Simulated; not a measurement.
**AlGaN2: one atom moved along a line**

Computed with DFT r2SCAN, scalar-relativistic, plane waves, PAW. The runs took a 500 eV cutoff, a Γ-centred 8×8×6 mesh and Gaussian smearing (0.05 eV). No spin polarisation. Energies are free energies at this smearing, counted from the undisturbed cell; pressure is positive in compression.

Reference structure (relaxed at this level; it needn't be the usual structure):

```
Al Ga N
1.0
     3.13853    0.00000    0.00000
     0.00000    3.13853    0.00000
     0.00000    0.00000    4.42236
Al Ga N
1 1 2
Direct
  0.50000 0.50000 0.50000
  0.00000 0.00000 0.00000
  0.50000 0.00000 0.73908
  0.00000 0.50000 0.26092
```

Atom 3 (N) is moved by x along the Cartesian unit vector (0.707, 0.707, 0.000); the cell and all other atoms stay fixed.

```csv
x (Å),ΔE (meV/cell)
-0.3000,716.1
-0.1800,264.0
0.0000,0.0
0.1200,118.2
0.2400,464.5
```

Problem. Predict the gap on the mesh (eV) at each point.

Solution.
```
  x (Å) gap on the mesh (eV)
-0.3000                  3.00
-0.1800                  3.20
 0.0000                  3.37
 0.1200                  3.28
 0.2400                  3.10
```

Cost: 5 runs of about 5 core-minutes in all, on Intel Xeon Processor @ 2.50GHz (Skylake/Cascade Lake) (shared hosts).